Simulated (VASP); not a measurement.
# TePd under changes of volume

One of the cells (20.991 Å³/atom); the others are scaled copies at fixed shape and fractional positions:

```xyz
4
Lattice="4.1580 0.0000 0.0000 -2.0790 3.6009 0.0000 0.0000 0.0000 5.6080" Properties=species:S:1:pos:R:3 pbc="T T T"
Te    2.0790    1.2003    4.2060
Te    0.0000    2.4006    1.4020
Pd   -2.0790    3.6009    2.8040
Pd   -2.0790    3.6009    0.0000
```

* Program: VASP 6.6.1
* Functional: PBEsol
* Potentials or basis: VASP PAW PBE potentials, release 64 (Te, Pd)
* Cutoff: 520 eV
* k mesh: 6 × 6 × 4
* Occupations: fermi-dirac, width 0.05 eV
* Spin: no spin polarisation

```csv
volume (Å³/atom),energy over the lowest point (meV/atom),pressure (GPa)
20.152,13.14,5.3
20.571,3.14,2.5
20.991,0.00,0.0
21.411,2.93,-2.1
21.831,?,?
```

Question: What does the run at 21.831 Å³/atom give?

Answer: Energy over the lowest point 11.19 meV/atom; pressure -4.1 GPa.

Worked out: A Birch-Murnaghan fit of order 2 (a polynomial in V^(-2/3)) to the other rows has its minimum at 20.99 Å³/atom with B0 = V·E''(V) = 117 GPa at fixed shape and positions, which overstates the stiffness. It gives 11.48 meV/atom at 21.831 Å³/atom, against the run's 11.19, and -dE/dV = -4.3 GPa, against -4.1.

Energies are extrapolated to zero smearing.

Caveats: the PAW data sets were made with another functional, which shifts forces and pressure a little.

Time and hardware: 5 timed runs behind this (PBEsol equation of state; inputs of 4 atoms) took 19 to 25 s of wall time each (median 22 s), on 2 MPI ranks of Intel Xeon Platinum 8259CL (Skylake/Cascade Lake). Launch command: `mpirun -np 2 vasp_std > vasp.out`. The hosts were shared with other jobs.
